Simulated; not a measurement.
The system is Fe.

```
Fe
1.0
    -1.44300    1.44300    1.44300
     1.44300   -1.44300    1.44300
     1.44300    1.44300   -1.44300
Fe
1
Direct
  0.00000 0.00000 0.00000
```

* Program: an electronic-structure code
* Task: relaxation of cell and atoms
* Functional: r2SCAN
* Dispersion: D4
* Potentials or basis: built-in PAW polarizable
* Cutoff: 500 eV
* Density cutoff: 2000 eV
* k mesh: 13 × 13 × 13
* Occupations: cold, width 0.01 eV
* Spin: collinear spin, program default start
* Hubbard terms: Fe d U = 5.3 eV

At the start: volume 12.02 Å³/atom.

**Question.** Where does the relaxation end?

**Answer.** It ends after 8 steps and the volume is 13.93 Å³/atom (+15.9 %); space group Im-3m (No. 229, to 0.05 Å); moment 0.83 μB per cell.

The path:
```tsv
step	energy change (eV)	largest force (eV/Å)	volume (Å³)
1	0.0000	0.0000	12.02
2	-0.1091	0.0000	13.09
3	-0.1292	0.0000	13.83
4	-0.1294	0.0000	13.90
5	-0.1293	0.0000	13.92
6	-0.1325	0.0000	13.92
7	-0.1325	0.0000	13.93
8	-0.1325	0.0000	13.93
```

Final structure:
```cif
data_structure
_symmetry_space_group_name_H-M 'P 1'
_symmetry_Int_Tables_number 1
_cell_length_a 2.6256
_cell_length_b 2.6256
_cell_length_c 2.6256
_cell_angle_alpha 109.471
_cell_angle_beta 109.471
_cell_angle_gamma 109.471
_cell_volume 13.93
loop_
_atom_site_label
_atom_site_type_symbol
_atom_site_fract_x
_atom_site_fract_y
_atom_site_fract_z
_atom_site_occupancy
Fe1 Fe 0.00000 0.00000 0.00000 1
```

Caveat: the magnetic or orbital state may not be the lowest; the volume moved by over 15 %; the plane-wave basis is chosen anew once the cell has moved, so the energies of steps on either side of that aren't comparable; the PAW data sets come from PBE, with cores solved anew for the run's functional, which leaves a small shift of forces and pressure; the U is typed as a test and isn't derived for this compound.

The r2SCAN+D4+U cell relaxation behind this took 57 s on one thread of Arm Neoverse V1, with a peak memory of 0.46 GiB. Command: `dft run input.yaml --threads 1 --pin off --max-ram 2560MiB --backend cpu --events-out ev --progress --plain --runs-dir out`. The host was shared, so the time is rough. The program was a development build.
